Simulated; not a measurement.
## H₈PdN₂Cl₆ — electric field gradients

The cell is a computed structure from the Materials Project (it need not be an observed phase), atoms as given.

```
H Pd N Cl
1.0
     0.00000    4.88208    4.88208
     4.88208    0.00000    4.88208
     4.88208    4.88208    0.00000
H Pd N Cl
8 1 2 6
Direct
  0.68944 0.68944 0.93169
  0.68944 0.93169 0.68944
  0.93169 0.68944 0.68944
  0.68944 0.68944 0.68944
  0.31056 0.31056 0.06831
  0.31056 0.06831 0.31056
  0.06831 0.31056 0.31056
  0.31056 0.31056 0.31056
  0.00000 0.00000 0.00000
  0.75000 0.75000 0.75000
  0.25000 0.25000 0.25000
  0.76174 0.76174 0.23826
  0.23826 0.76174 0.23826
  0.76174 0.23826 0.23826
  0.23826 0.23826 0.76174
  0.76174 0.23826 0.76174
  0.23826 0.76174 0.76174
```

Sites (sets of like atoms) are named by element and the number of their first atom in this list.

Computed with an electronic-structure code: DFT, PBE, plane waves and PAW, scalar-relativistic, 420 eV cutoff, Γ-centred 5×5×5 k-points, Fermi–Dirac smearing 0.02 eV.

C_Q = eQV_zz/h, which is 24.18 MHz for Q = 1 b and V_zz = 10²¹ V/m²; η = (V_xx − V_yy)/V_zz. Directions are in the Cartesian axes of the cell vectors above, for the atom listed; none is given where the gradient is under 0.02 or η is above 0.95.

**Question.** What field gradients does the calculation give at each kind of site?

**Answer.** 

```
site  first atom     first shell  V_zz (10²¹ V/m²)     η  direction of V_zz (x, y, z)
   H           1   1 N at 1.02 Å              3.20  0.00              0.58 0.58 -0.58
  Pd           9  6 Cl at 2.33 Å              0.00     –                            –
   N          10   4 H at 1.02 Å              0.00     –                            –
  Cl          12  1 Pd at 2.33 Å              27.5  0.00               0.00 0.00 1.00
```

An axis of threefold or higher order runs through H and Cl, so V_zz lies along it and η is zero. Pd and N sit on a cubic site, where every gradient vanishes.

The largest force is 0.3 eV/Å, so the atoms aren't at the calculated equilibrium and relaxing them would move these values. Without spin–orbit coupling (the program notes it for Pd) the gradients can shift by some per cent, and by up to a factor of two, as the program warns. The lattice is static: at room temperature ammonium may turn and average the couplings of its hydrogen.

Hardware: 1 thread of Arm Neoverse V1 (aarch64; 8 cores open to the job, memory cap 2.5 GiB, no GPU), a shared host with a load of 0.5 a core. Wall time 13 s, CPU time 13 s, peak memory 0.54 GiB.
